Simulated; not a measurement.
A plane-wave DFT run (scalar-relativistic PAW potentials unless the input names others): input and command.

```yaml
crystal:
  lattice:
    - [-8.2051406327, -8.2051406327, 0.0]
    - [-8.2051406327, 0.0, -8.2051406327]
    - [0.0, -8.2051406327, -8.2051406327]
  atoms:
    - { symbol: Sb, position: [0.4165201812, 0.4163503446, 0.4170744367] }
    - { symbol: Si, position: [0.0812286954, 0.4152061812, 0.4160218538] }
    - { symbol: Si, position: [0.754025984, 0.4152126999, 0.4160295025] }
    - { symbol: Si, position: [0.4155006507, 0.080946481, 0.4160331795] }
    - { symbol: Si, position: [0.0833526726, 0.0830640347, 0.4167428422] }
    - { symbol: Si, position: [0.7540223915, 0.0809689311, 0.4160322476] }
    - { symbol: Si, position: [0.4154984041, 0.7537560642, 0.4160362667] }
    - { symbol: Si, position: [0.0812173593, 0.7537709016, 0.4160332939] }
    - { symbol: Si, position: [0.7501247592, 0.7498249707, 0.4164406606] }
    - { symbol: Si, position: [0.4155054657, 0.4152096204, 0.0817557645] }
    - { symbol: Si, position: [0.0833423561, 0.4159171048, 0.0839093259] }
    - { symbol: Si, position: [0.7540401205, 0.4152061094, 0.0817731745] }
    - { symbol: Si, position: [0.4162041881, 0.0830643339, 0.0839073733] }
    - { symbol: Si, position: [0.0833482905, 0.0830713539, 0.0838970569] }
    - { symbol: Si, position: [0.7503595813, 0.082493377, 0.0833065374] }
    - { symbol: Si, position: [0.4154910463, 0.7537908727, 0.0817418868] }
    - { symbol: Si, position: [0.0827798412, 0.75008058, 0.0832938834] }
    - { symbol: Si, position: [0.7503569853, 0.7500776106, 0.083294439] }
    - { symbol: Si, position: [0.4154851261, 0.415193835, 0.7545966184] }
    - { symbol: Si, position: [0.0812334397, 0.4151981067, 0.7545917168] }
    - { symbol: Si, position: [0.7501235942, 0.415630392, 0.7506437694] }
    - { symbol: Si, position: [0.4154891815, 0.0809650652, 0.7545669985] }
    - { symbol: Si, position: [0.0827811179, 0.0824953153, 0.7508786367] }
    - { symbol: Si, position: [0.7503502816, 0.0824999545, 0.7508779574] }
    - { symbol: Si, position: [0.4159335847, 0.7498326242, 0.750634696] }
    - { symbol: Si, position: [0.0827809599, 0.750069504, 0.75088682] }
    - { symbol: Si, position: [0.7501236766, 0.7498320593, 0.7506312959] }
    - { symbol: Si, position: [0.5066856162, 0.5064183471, 0.507258712] }
    - { symbol: Si, position: [0.1461057, 0.5064325549, 0.5072544289] }
    - { symbol: Si, position: [0.832723814, 0.500115563, 0.5009306561] }
    - { symbol: Si, position: [0.5066794206, 0.1459203293, 0.5072236021] }
    - { symbol: Si, position: [0.1659059992, 0.1656096292, 0.5014914039] }
    - { symbol: Si, position: [0.8335022301, 0.1656199958, 0.5014929603] }
    - { symbol: Si, position: [0.5004175675, 0.832445506, 0.5009274529] }
    - { symbol: Si, position: [0.1659032828, 0.8332143158, 0.501500169] }
    - { symbol: Si, position: [0.8327156514, 0.8324645719, 0.5009210945] }
    - { symbol: Si, position: [0.5067035717, 0.5064553126, 0.1466523248] }
    - { symbol: Si, position: [0.1659101361, 0.5006926637, 0.1664213355] }
    - { symbol: Si, position: [0.8334893371, 0.5006901427, 0.1664323046] }
    - { symbol: Si, position: [0.5009721029, 0.1656159736, 0.1664382577] }
    - { symbol: Si, position: [0.1665670112, 0.1662792977, 0.1671072577] }
    - { symbol: Si, position: [0.8334957177, 0.1656128057, 0.1664383586] }
    - { symbol: Si, position: [0.5009690184, 0.8332119499, 0.1664369989] }
    - { symbol: Si, position: [0.165894616, 0.8332154059, 0.166432654] }
    - { symbol: Si, position: [0.8332766855, 0.832989288, 0.166966741] }
    - { symbol: Si, position: [0.5004123563, 0.5001211941, 0.8332503947] }
    - { symbol: Si, position: [0.1658881596, 0.5006806891, 0.8340524484] }
    - { symbol: Si, position: [0.8327277655, 0.50011752, 0.8332661197] }
    - { symbol: Si, position: [0.5009621712, 0.165599588, 0.8340531243] }
    - { symbol: Si, position: [0.1658960116, 0.1656024619, 0.8340466752] }
    - { symbol: Si, position: [0.8332772791, 0.1661531492, 0.8338020639] }
    - { symbol: Si, position: [0.5004122339, 0.8324629018, 0.833235247] }
    - { symbol: Si, position: [0.1664573485, 0.8329913144, 0.8337916407] }
    - { symbol: Si, position: [0.8332771403, 0.8329951514, 0.8337913399] }
  host:
    lattice:
      - [0.0, 2.7350468776, 2.7350468776]
      - [2.7350468776, 0.0, 2.7350468776]
      - [2.7350468776, 2.7350468776, 0.0]
    atoms:
      - { symbol: Si, position: [0.75, 0.75, 0.75] }
      - { symbol: Si, position: [0.5, 0.5, 0.5] }
total_charge: 1
basis:
  ecutwfc: "400 K"
  xc_grid: 2
kpoints:
  mp_grid: { grid: [2, 2, 2], shift: [0.0, 0.0, 0.0] }
hamiltonian:
  xc: pbe
scf:
  occupations: { method: gaussian, width: 0.01 }
  max_iter: 50
output:
  forces: true
  eigenvalues: true
```

```bash
dft run input.yaml --threads 8 --pin off --max-ram 20480MiB --backend cpu --events-out ev --progress --plain --runs-dir out
```

Task: Will this input run?

Result: The program refuses it, because of a cutoff in the wrong unit (basis.ecutwfc: 420 → "400 K"). With the sound run's settings it is accepted.

Abridged log:
```
Error: inconsistent input (basis.ecutwfc, kpoints): the smallest per-k basis holds n_pw = 0 plane waves (k-point 1, counted from 0 among those solved) but the deck needs at least 114 band(s) per channel, and no run solves more bands than the smallest per-k basis has plane waves; raise basis.ecutwfc until the smallest per-k basis, which caps the automatic band count, holds at least 114 plane waves
```